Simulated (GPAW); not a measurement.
# SmS (Fm-3m) in GPAW: equation of state

Aim: energy against volume of SmS in PBE, for its equilibrium volume and stiffness.

All numbers are computed with GPAW 26.7.0; they aren't measurements. Logs are shortened: lines on timing, memory, paths and dates and some standing lists are left out, and cuts for length are marked. The log counts tension as positive stress, the text compression.

### Step 1. The structure

Symmetry: Fm-3m, No. 225, cubic system. The conventional cell has a = 5.880 Å, b = 5.880 Å, c = 5.880 Å, α = 90.00°, β = 90.00°, γ = 90.00°. Sm (site symmetry m-3m) has 6 S at 2.94 Å as nearest neighbours. S (site symmetry m-3m) has 6 Sm at 2.94 Å as nearest neighbours.

### Step 2. Equation of state, PBE, collinear spin, ferromagnetic start

The input, run.py:

```python
from ase.eos import EquationOfState
from ase.io import Trajectory, read
from ase.units import GPa
from gpaw import GPAW, PW

atoms = read('SmS.xyz')
atoms.set_initial_magnetic_moments([5.0, 0.0])

traj = Trajectory('eos.traj', 'w')
volumes, energies = [], []
for x in [0.94, 0.96, 0.98, 1.0, 1.02, 1.04, 1.06]:
    a = atoms.copy()
    a.set_cell(atoms.cell * x**(1 / 3), scale_atoms=True)
    calc = GPAW(mode=PW(800),
                xc='PBE',
                kpts={'size': (8, 8, 8), 'gamma': True},
                occupations={'name': 'fermi-dirac', 'width': 0.05},
                nbands=24,
                convergence={'density': 1e-05, 'energy': 1e-05},
                maxiter=150,
                txt=f'eos-{x:.2f}.txt')
    a.calc = calc
    energies.append(a.get_potential_energy(force_consistent=True))
    volumes.append(a.get_volume())
    p = -a.get_stress()[:3].mean() / GPa
    calc.write(f'eos-{x:.2f}.gpw')
    traj.write(a)
    print(f'{x:.2f} {volumes[-1]:10.4f} A^3 {energies[-1]:14.6f} eV {p:9.3f} GPa', flush=True)

v0, e0, B = EquationOfState(volumes, energies, eos='birchmurnaghan').fit()
print(f'V0 = {v0:.4f} A^3, E0 = {e0:.6f} eV, B0 = {B / GPa:.2f} GPa')
```

The input, SmS.xyz:

```xyz
2
Lattice="0.0000000000 2.9400000000 2.9400000000 2.9400000000 0.0000000000 2.9400000000 2.9400000000 2.9400000000 0.0000000000" Properties=species:S:1:pos:R:3 pbc="T T T"
Sm     2.9400000000      2.9400000000      2.9400000000
S      0.0000000000      0.0000000000      0.0000000000
```

Potentials or basis: GPAW PAW data sets (gpaw-data 1.2.1), pw.

Launch:

```console
$ OMP_NUM_THREADS=1 python run.py
```

The log of the run:

```text
__  _  _
 | _ |_)|_||  |
 |__||  | ||/\| - 26.7.0

Input parameters:
  mode=PW(ecut=800.0),
  convergence={'density': 1e-05, 'energy': 1e-05},
  kpts=MonkhorstPack(size=(8, 8, 8), gamma=True),
  maxiter=150,
  nbands=24,
  occupations=Occupations(name='fermi-dirac', width=0.05),
  xc=XC(name='PBE')

Diagonalizing LCAO Hamiltonian
Converting LCAO to pw mode

                Sm

       S

Atoms  # Å, Bohr magnetons
|   | symbol |        x |        y |        z |    initial magnetic moments |
|---|--------|----------|----------|----------|-----------------------------|
| 0 |     Sm | 2.879983 | 2.879983 | 2.879983 | ( 0.0000,  0.0000,  5.0000) |
| 1 |      S | 0.000000 | 0.000000 | 0.000000 | ( 0.0000,  0.0000,  0.0000) |

Unit cell  # Å
| periodic |        x |        y |        z |  lengths |    angles |
|----------|----------|----------|----------|----------|-----------|
|      yes | 0.000000 | 2.879983 | 2.879983 | 4.072911 | 60.000000 |
|      yes | 2.879983 | 0.000000 | 2.879983 | 4.072911 | 60.000000 |
|      yes | 2.879983 | 2.879983 | 0.000000 | 4.072911 | 60.000000 |

Number of symmetries: 48
Symmetry operations  # r_c * U_cc + t_c -> r_c
|    | kind |            matrix            |
|----|------|------------------------------|
|  0 |  σ   |  1, 0, 0,  1, 0,-1,  1,-1, 0 |
|  1 |  C2  |  1, 0, 0,  1,-1, 0,  1, 0,-1 |
|  2 |  E   |  1, 0, 0,  0, 1, 0,  0, 0, 1 |
|  3 |  σ   |  1, 0, 0,  0, 0, 1,  0, 1, 0 |
|  4 |  C4  |  1, 0,-1,  1, 0, 0,  1,-1, 0 |
|  5 |  S6  |  1, 0,-1,  1,-1, 0,  1, 0, 0 |
|  6 |  σ   |  1, 0,-1,  0, 1,-1,  0, 0,-1 |
|  7 |  C3  |  1, 0,-1,  0, 0,-1,  0, 1,-1 |
|  8 |  S6  |  1,-1, 0,  1, 0, 0,  1, 0,-1 |
|  9 |  C4  |  1,-1, 0,  1, 0,-1,  1, 0, 0 |
| 10 |  C3  |  1,-1, 0,  0,-1, 1,  0,-1, 0 |
| 11 |  σ   |  1,-1, 0,  0,-1, 0,  0,-1, 1 |
| 12 |  σ   |  0, 1, 0,  1, 0, 0,  0, 0, 1 |
| 13 |  C4  |  0, 1, 0,  0, 1,-1, -1, 1, 0 |
| 14 |  C3  |  0, 1, 0,  0, 0, 1,  1, 0, 0 |
| 15 |  S6  |  0, 1, 0, -1, 1, 0,  0, 1,-1 |
| 16 |  C2  |  0, 1,-1,  1, 0,-1,  0, 0,-1 |
| 17 |  σ   |  0, 1,-1,  0, 1, 0, -1, 1, 0 |
| 18 |  S4  |  0, 1,-1,  0, 0,-1,  1, 0,-1 |
| 19 |  C4  |  0, 1,-1, -1, 1, 0,  0, 1, 0 |
| 20 |  C3  |  0, 0, 1,  1, 0, 0,  0, 1, 0 |
| 21 |  σ   |  0, 0, 1,  0, 1, 0,  1, 0, 0 |
| 22 |  S6  |  0, 0, 1,  0,-1, 1, -1, 0, 1 |
| 23 |  C4  |  0, 0, 1, -1, 0, 1,  0,-1, 1 |
| 24 |  S4  |  0, 0,-1,  1, 0,-1,  0, 1,-1 |
| 25 |  C3  |  0, 0,-1,  0, 1,-1,  1, 0,-1 |
| 26 |  C2  |  0, 0,-1,  0,-1, 0, -1, 0, 0 |
| 27 |  S6  |  0, 0,-1, -1, 0, 0,  0,-1, 0 |
| 28 |  S4  |  0,-1, 1,  1,-1, 0,  0,-1, 0 |
| 29 |  C4  |  0,-1, 1,  0, 0, 1, -1, 0, 1 |
| 30 |  C2  |  0,-1, 1,  0,-1, 0,  1,-1, 0 |
| 31 |  σ   |  0,-1, 1, -1, 0, 1,  0, 0, 1 |
| 32 |  C3  |  0,-1, 0,  1,-1, 0,  0,-1, 1 |
| 33 |  S6  |  0,-1, 0,  0, 0,-1, -1, 0, 0 |
| 34 |  S4  |  0,-1, 0,  0,-1, 1,  1,-1, 0 |
| 35 |  C2  |  0,-1, 0, -1, 0, 0,  0, 0,-1 |
| 36 |  C2  | -1, 1, 0,  0, 1, 0,  0, 1,-1 |
| 37 |  S6  | -1, 1, 0,  0, 1,-1,  0, 1, 0 |
| 38 |  S4  | -1, 1, 0, -1, 0, 1, -1, 0, 0 |
| 39 |  C3  | -1, 1, 0, -1, 0, 0, -1, 0, 1 |
| 40 |  S6  | -1, 0, 1,  0, 0, 1,  0,-1, 1 |
[... 93 lines left out ...]
    |   3s |  2.000 |     -17.254 |    0.974 |
    |   3p |  4.000 |      -7.008 |    0.979 |
    |    s |        |       9.957 |    0.974 |
    |    p |        |      20.203 |    0.979 |
    |    d |        |       0.000 |    0.900 |

    Using partial waves for S as LCAO basis

Reference energy: -294595.389615  # eV

eigensolver:
  PPCG
  Converge bands: occupied
  niter=2

density mixing:
  MSR1-Mixer
  Pratt-step length: 0.05
  Maximum mixing coefficient: 0.75
  Old densities: 10
  SVD Regularization: 0.005
  Good broyden scale: 1.0
  Trust region scale: 1.0
  Backstep threshold: 4.0
  History deletion threshold: 6.0
  Fourier metric: weight=20.0, sigma=0.015

occupation numbers:
  Fermi-Dirac:
    width: 0.0500  # eV

poisson solver:
  ecut: 6400.0  # eV

xc functional:
  name: PBE with 2 nearest neighbor stencil

convergence criteria:
- Maximum integral of absolute [dens]ity change: 1e-05 electrons / valence electron
- Maximum [total energy] change in last 3 cyles: 1e-05 eV / valence electron
- Maximum integral of absolute [eigenst]ate change: 4e-08 eV^2 / valence electron
maximum number of iterations: 150

SCF iterations
|iter     | |      energy | eigst |  dens |  magmom |
|---------|-|-------------|-------|-------|---------|
|iter:   1| |  -19.429993 | +0.02 |       |  +5.0078|
|iter:   2| |  -16.519180 | -1.06 | -0.56 |  +4.9444|
|iter:   3| |  -16.350164 | -2.10 | -1.08 |  +4.9850|
|iter:   4| |  -16.495099 | -1.61 | -1.12 |  +5.1992|
|iter:   5| |  -16.611964 | -2.67 | -1.06 |  +5.4205|
|iter:   6| |  -16.440330 | -2.14 | -1.13 |  +5.6329|
|iter:   7| |  -16.420501 | -2.13 | -1.47 |  +5.8402|
|iter:   8| |  -16.414059 | -3.73 | -1.74 |  +5.8841|
|iter:   9| |  -16.410659 | -3.62 | -1.99 |  +5.9068|
|iter:  10| |  -16.410773 | -5.17 | -2.81 |  +5.9071|
|iter:  11| |  -16.410881 | -5.74 | -3.16 |  +5.9092|
|iter:  12| |  -16.410874c| -7.14 | -3.78 |  +5.9102|
|iter:  13| |  -16.410877c| -7.60c| -4.38 |  +5.9107|
|iter:  14| |  -16.410877c| -7.69c| -4.86 |  +5.9109|
|iter:  15| |  -16.410877c| -8.61c| -5.64c|  +5.9109|

Converged in 15 steps
Energy contributions relative to reference atoms: (reference = -294595.389615)

Energy contributions:
  Kinetic:           0.916710
  Coulomb:          -1.987035
  Zero:              0.558562
  External:          0.000000
  Xc:              -15.849663
  Entropy:          -0.098902
  Spinorbit:         0.000000
  ----------------------------
  Free energy:     -16.460328
  Extrapolated:    -16.410877

dipole moment: (-18.445497, -18.445497, -18.445497)  # |e|*Ang

Total magnetic moment: (0.000000, 0.000000, 5.910918)

Local magnetic moments
|        x |        y |         z |
|----------|----------|-----------|
| 0.000000 | 0.000000 |  5.500562 |  # Sm   0
| 0.000000 | 0.000000 | -0.067633 |  # S    1

Fermi level: 9.259
Eigenvalues  # (at kpt = [0.000, 0.000, 0.000])
| band index |      eig [eV] | occ [0-1] |      eig [eV] | occ [0-1] |
|------------|---------------|-----------|---------------|-----------|
|          0 |       -30.641 |     1.000 |       -28.035 |     1.000 |
|        ... |               |           |               |           |
|          2 |       -10.148 |     1.000 |        -8.177 |     1.000 |
|          3 |       -10.148 |     1.000 |        -8.177 |     1.000 |
|          4 |        -4.465 |     1.000 |        -4.439 |     1.000 |
|          5 |         6.438 |     1.000 |         6.622 |     1.000 |
|          6 |         6.438 |     1.000 |         6.622 |     1.000 |
|          7 |         6.438 |     1.000 |         6.622 |     1.000 |
[... 8 lines left out ...]
|         16 |        10.182 |     0.000 |        13.151 |     0.000 |
|         17 |        10.182 |     0.000 |        13.151 |     0.000 |
|        ... |               |           |               |           |
|         23 |        22.730 |     0.000 |        23.398 |     0.000 |

No gap
No difference between direct/indirect transitions

Stress tensor  # eV/Ang^3
|         x |         y |         z |
|-----------|-----------|-----------|
| -0.012360 | -0.000000 |  0.000000 |
| -0.000000 | -0.012360 |  0.000000 |
|  0.000000 |  0.000000 | -0.012360 |

# Writing to eos-0.94.gpw (mode='')
```

It took 9.7 min on 1 thread of Arm Neoverse V2, shared host; peak memory 0.56 GiB.

Results:

- Equilibrium volume: 24.73 Å³/atom
- Bulk modulus: 55 GPa
- Pressure derivative of the bulk modulus: 4.2

Energy against volume, from the lowest point:
| volume (Å³/atom) | energy (meV/atom) |
| --- | --- |
| 23.887 | 5.07 |
| 24.396 | 0.63 |
| 24.904 | 0.00 |
| 25.412 | 2.84 |
| 25.920 | 8.76 |
| 26.429 | 17.47 |
| 26.937 | 28.67 |

Caveat: one-centre terms of the f shell are cut off; the magnetic or orbital state may not be the lowest; spin-orbit coupling is left out, which moves the levels of the heavy elements; without U or exact exchange the f levels are misplaced, which can close gaps and shift moments and volumes.
